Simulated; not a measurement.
**Several inputs for YbH2**

Cell: an entry of the Crystallography Open Database (COD).

Space group Pnma (No. 62); a = 5.8750, b = 3.5650, c = 6.7810 Å.

| site | Wyckoff | site symmetry | x | y | z |
| --- | --- | --- | --- | --- | --- |
| Yb | 4c | .m. | 0.2430 | 0.2500 | 0.1110 |
| H5 | 4c | .m. | 0.9790 | 0.2500 | 0.6750 |
| H9 | 4c | .m. | 0.3580 | 0.2500 | 0.4330 |

One atom of each set is listed.

Reference run. The numbers come from a DFT calculation (PBE, plane waves and PAW, scalar-relativistic, 420 eV cutoff, Γ-centred 5×8×4 k-points, Fermi–Dirac smearing 0.02 eV).

It gives V_zz (10²¹ V/m²) Yb 5.92 (η 0.80), H9 -0.11 (η 0.63), among others. Each of these runs changes the input as listed (caps on SCF iterations aside):

A. basis.ecutrho_ratio: not typed → 6
B. basis.ecutwfc: not typed → 14.7 Ry; hamiltonian.dispersion: not typed → d3bj

Question: Which of these changes matter for the gradients?

Answer: 

```csv
run,Yb V_zz (η),H9 V_zz (η),"largest change of a gradient tensor, all atoms",note
A,5.92 (0.80),-0.11 (0.62),0.00,converged
B,6.82 (0.49),-0.096 (0.76),1.17,converged; cutoff below the recommended one
```

Run B moves them most, on Yb (V_zz from 5.92 to 6.82).

In run B the shift comes from basis.ecutwfc: the other keys steer the path to self-consistency or leave the density as it is.

On the reference run: Without spin–orbit coupling the gradients at and beside Yb can be off by some per cent, at some sites by more. With a gap of 0.3 eV on this mesh, small gradients can still move by 0.1 × 10²¹ V/m² or more as the k-mesh gets denser.

Run times: 3 timed runs behind this (inputs of 12 atoms) took 14 to 41 s of wall time each, on one thread of Arm Neoverse V1. Launch command: `dft run input.yaml --threads 1 --pin off --max-ram 2560MiB --backend cpu --events-out ev --progress --plain --runs-dir out`. The hosts were shared, so the times are rough. The program was a development build.
